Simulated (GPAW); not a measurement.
Crystal: ZrS2.

```
Zr S
1.0
     3.69138    0.00000    0.00000
    -1.84569    3.19683    0.00000
     0.00000    0.00000    6.04108
Zr S
1 2
Direct
  0.00000 0.00000 0.00000
  0.33333 0.66667 0.23791
  0.66667 0.33333 0.76209
```

The cell is a database's computed one.

* Program: GPAW 26.7.0
* Task: relaxation of cell and atoms
* Functional: PBEsol
* Potentials or basis: PAW data sets generated in the run's folder for this functional
* Cutoff: 600 eV
* Basis: pw
* k mesh: 6 × 6 × 3
* Occupations: fermi-dirac, width 0.05 eV
* Spin: no spin polarisation

At the start: pressure -2.7 GPa; volume 23.76 Å³/atom.

How do energy, volume and symmetry change on relaxing?

Over 11 steps the energy falls by 8.1 meV/atom and the volume is 22.24 Å³/atom (-6.4 %); space group P-3m1 (No. 164, to 0.05 Å).

Step by step:
```tsv
step	energy change (eV)	largest force (eV/Å)	pressure (GPa)	volume (Å³)
1	0.0000	0.1817	-2.74	71.29
2	-0.0072	0.0930	-2.10	70.88
3	-0.0169	0.1672	-0.11	69.59
4	-0.0178	0.1591	-0.06	69.49
5	-0.0221	0.0156	-0.07	68.71
6	-0.0222	0.0168	-0.09	68.72
7	-0.0226	0.0202	-0.20	68.70
8	-0.0231	0.0225	-0.28	68.46
9	-0.0238	0.0203	-0.31	67.72
10	-0.0241	0.0116	-0.19	67.04
11	-0.0242	0.0019	-0.04	66.73
```

Final structure:
```
Zr S
1.0
     3.62972    0.00000    0.00000
    -1.81486    3.14343    0.00000
     0.00000    0.00000    5.84845
Zr S
1 2
Direct
  0.00000 0.00000 0.00000
  0.33333 0.66667 0.24762
  0.66667 0.33333 0.75238
```

Caveat: the real-space grid changes only in steps as the cell moves; this functional lacks dispersion, which binds the layers, so the pressure and a relaxed spacing across them are unreliable.

The PBEsol cell relaxation behind this (3 atoms in its input) needed 3.4 min of wall time on one thread of Arm Neoverse V1. The host was shared with other jobs, which can slow a run.
